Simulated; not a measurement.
**Scaling over cards: PBE, a 2×1×1 supercell of LaMg2Pd (Cmcm), with one vacancy**

The runs below are of the program on a node with four NVIDIA GB300 Max-Q cards and 144 Grace (Neoverse V2) cores, one at a time and with no other job on the machine; times are wall-clock times from launch to exit. Times and memory are rounded to two significant figures, and ratios are formed from the unrounded values. A row is a single run, so small differences between rows aren't established. System services beside the runs took up to 5 cores (rounded up). Runs with a thread on every core shared the cores with them. Precision is the program's default, which can work at lower precision in parts of a run. Card memory is the largest of readings taken every 0.4 s, so short peaks can be missed, and it isn't given for runs under about 3 s. It shows what a run took, which needn't be the least that it can run in: the program holds more work at once where threads and free memory allow.

Commands are shown without the flags for output files and display.

* atoms: 15
* valence electrons: 185
* cell volume: 379.5 Å³
* cutoff (chosen by the program): 420 eV
* k mesh: 6×11×6
* k points solved: 136
* symmetry operations used (translations within a supercell counted): 2
* plane waves at Γ: 7437
* dense FFT grid: 90×45×64
* bands at the start: 111
* spin: none
* first density: atoms corrected by the program's trained network

Input used:

```yaml
accuracy: high
crystal:
  lattice:
    - [4.343034, -10.492198, 0.000000]
    - [2.171517, 5.246099, 0.000000]
    - [0.000000, 0.000000, 8.327307]
  atoms:
    - { symbol: La, position: [0.219720, 0.560561, 0.250000] }
    - { symbol: Mg, position: [0.076873, 0.846253, 0.445919] }
    - { symbol: Mg, position: [0.423127, 0.153747, 0.554081] }
    # ... 11 more atoms, left out here ...
    - { symbol: Pd, position: [0.638756, 0.722487, 0.750000] }
kpoints:
  mp_grid: { grid: [6, 11, 6] }
hamiltonian:
  xc: pbe
scf:
  occupations: { method: fermi_dirac, width: 0.1 }
output: { forces: true, stress: true, eigenvalues: true }
```

Commands:

```bash
dft run input.yaml --backend cuda --devices 1
dft run input.yaml --backend cuda --devices 2
dft run input.yaml --backend cuda --devices 4
```

| cards | wall time | speed-up | efficiency | SCF clock | outside it | speed-up on the SCF clock | CPU time | SCF iterations | fullest card (GiB) | threads | the cards share |
| --- | --- | --- | --- | --- | --- | --- | --- | --- | --- | --- | --- |
| 1 | 8.4 s | 1.0 | 100 % | 7.1 s | 1.4 s | 1.0 | 5.0 min | 11 | 41 | 72 |  |
| 2 | 6.1 s | 1.4 | 69 % | 4.2 s | 2.0 s | 1.7 | 2.8 min | 11 | 22 | 2×72 | k points |

The SCF clock is the program's own. It runs from the start of the first SCF loop to the final result and holds forces, stress, later SCFs and response steps. Outside it lie start-up, exit and the set-up ahead of the first loop, which depends on the cell and the method.

Threads written as a×b are a pools of b host workers, as the log lists them; the log's own count of threads can differ.

Speed-up and efficiency count from the run on 1 card. What limits the scaling wasn't traced. The host workers change with the cards, so the speed-up needn't be that of the cards alone.

The time outside the SCF clock grows with the cards, from 1.4 s on 1 card to 2.0 s on 2 cards, while the SCF clock goes from 7.1 s to 4.2 s.

Task: What is the wall time on 4 cards?

Result: It took 7.2 s, a speed-up of 1.2 and an efficiency of 29 %, with 100 s of CPU time. Of the wall time 2.5 s is on the SCF clock and 4.7 s outside. The cards share k points, with 4 pools of 36 host workers by the log's list (its own count of threads can differ). The time outside the SCF clock takes 66 % of this run and doesn't shrink with the cards; on the SCF clock alone the speed-up is 2.9. A larger job can scale differently.
